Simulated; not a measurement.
Rb2TiSi3O9: Quadrupolar parameters

The cell is a computed structure from the Materials Project (it need not be an observed phase), taken as it stands.

Space group P6_3/m (No. 176); a = 7.0022, c = 10.1043 Å, γ = 120.00°.

```csv
site,Wyckoff,site symmetry,x,y,z
Rb,4f,3..,0.6667,0.3333,0.9400
Ti,2b,-3..,0.0000,0.0000,0.0000
Si,6h,m..,0.7616,0.1405,0.2500
O13,12i,1,0.2076,0.9601,0.8870
O25,6h,m..,0.0845,0.5856,0.7500
```

One atom of each set is listed.

Method: Kohn–Sham DFT, PBE, plane waves and PAW, scalar-relativistic, 420 eV cutoff, Γ-centred 4×4×3 k-points, Fermi–Dirac smearing 0.02 eV.

V_zz is the principal component of the electric field gradient with the largest magnitude, η = (V_xx − V_yy)/V_zz and C_Q = eQV_zz/h.

⁸⁵Rb: I = 5/2, Q = 276.0 mb; 47Ti: I = 5/2, Q = 302.0 mb; ¹⁷O: I = 5/2, Q = -25.58 mb. Quadrupole moments are those of Pyykkö's year-2017 table.

```json
{"site": "Rb", "atoms": "4", "first shell": "12 O at 3.01–3.49 Å; also 1 Rb at 3.84 Å", "V_zz (10²¹ V/m²)": "5.73", "η": "0.00", "C_Q (MHz)": "38.2"}
{"site": "Ti", "atoms": "2", "first shell": "6 O at 1.98 Å", "V_zz (10²¹ V/m²)": "-1.40", "η": "0.00", "C_Q (MHz)": "-10.2"}
{"site": "Si", "atoms": "6", "first shell": "4 O at 1.62–1.68 Å", "V_zz (10²¹ V/m²)": "3.38", "η": "0.89", "C_Q (MHz)": "–"}
{"site": "O13", "atoms": "12", "first shell": "1 Si at 1.62 Å, 1 Ti at 1.98 Å, angle 146°; also 2 Rb at 3.01–3.14 Å", "V_zz (10²¹ V/m²)": "6.03", "η": "0.08", "C_Q (MHz)": "-3.73"}
{"site": "O25", "atoms": "6", "first shell": "2 Si at 1.66–1.68 Å, angle 134°; also 2 Rb at 3.19 Å", "V_zz (10²¹ V/m²)": "8.21", "η": "0.38", "C_Q (MHz)": "-5.08"}
```

An axis of threefold or higher order runs through Rb and Ti, so V_zz lies along it and η is zero. At O13 V_zz points along the shorter of its two bonds, to Si (within 8°). At O25 V_zz runs parallel to the line that joins its two neighbours (within 1°).

Si has no stable isotope with a ground-state quadrupole moment in the table, so no C_Q is given.

Without spin–orbit coupling (the program notes it for Rb) the gradients can shift by some per cent, and by up to a factor of two, as the program warns.

The run behind this (30 atoms in its input) took 38 s (wall time) on one thread of Arm Neoverse V2. Launch command: `dft run input.yaml --threads 1 --pin off --max-ram 2560MiB --backend cpu --events-out ev --progress --plain --runs-dir out`. The host was shared, and the program was a development build.
